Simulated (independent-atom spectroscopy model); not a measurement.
**TbTe: electron backscattering and penetration**

Material: TbTe, density 8.344 g/cm³ (from a cell in the Crystallography Open Database). Monte Carlo simulation with 6000 electron tracks, free-atom Dirac elastic cross sections and the Joy-Luo stopping power; no straggling, secondaries or channelling.

Beam tilt 60° from the normal.

```tsv
beam (keV)	backscatter coefficient	mean exit energy / beam energy	depth holding 99 % of tracks (nm)	median deposition depth (nm)	radius holding 90 % of exits (nm)
3	0.57	0.77	64	14	36
5	0.58	0.79	130	31	74
15	0.60	0.81	700	170	380
```

Run: 0.61 s of CPU time on 1 thread of Intel(R) Xeon(R) Processor @ 2.60GHz (shared host), peak memory 0.87 GiB.
